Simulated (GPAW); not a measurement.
MoW:

```
W Mo
1.0
     1.57928   -2.23430    0.00000
     1.57928    2.23430    0.00000
     0.00000    0.00000    4.48659
W Mo
1 1
Direct
  0.50000 0.50000 0.50000
  0.00000 0.00000 0.00000
```

The cell comes from a database or a generator and needn't be the stable form of this composition.

* Program: GPAW 26.7.0
* Task: single point
* Functional: PBEsol
* Potentials or basis: PAW data sets generated in the run's folder for this functional
* Cutoff: 600 eV
* Basis: pw
* k mesh: 10 × 10 × 6
* Occupations: fermi-dirac, width 0.05 eV
* Spin: no spin polarisation

On this cell: pressure -6.1 GPa; largest force under 0.003 eV/Å; band gap on the k mesh none (metal or under the smearing width).

The same run follows on a disturbed copy (atoms moved at random, drawn with an rms of 0.05 Å):

```xyz
2
Lattice="1.5793 -2.2343 0.0000 1.5793 2.2343 0.0000 0.0000 0.0000 4.4866" Properties=species:S:1:pos:R:3 pbc="T T T"
W     1.6183    0.0212    2.2719
Mo    0.0167   -0.0082    0.0512
```

What does the disturbed cell give?

The energy (extrapolated to zero smearing) moves by +3.8 meV/atom; pressure -5.9 GPa; largest force 0.381 eV/Å; band gap on the k mesh none (metal or under the smearing width).

Forces on the atoms (eV/Å):
```
W   -0.100 -0.191  0.314
Mo   0.100  0.191 -0.314
```

Stress tensor (GPa, compression positive):
```
-5.02  0.00 -0.04
 0.00 -6.01 -0.09
-0.04 -0.09 -6.80
```

Timing: of two timed runs behind this (PBEsol single point; inputs of 2 atoms), the shorter took 55 s of wall time and the longer 2.1 min, on one thread of Arm Neoverse V2. The hosts were shared with other jobs, which can slow a run.
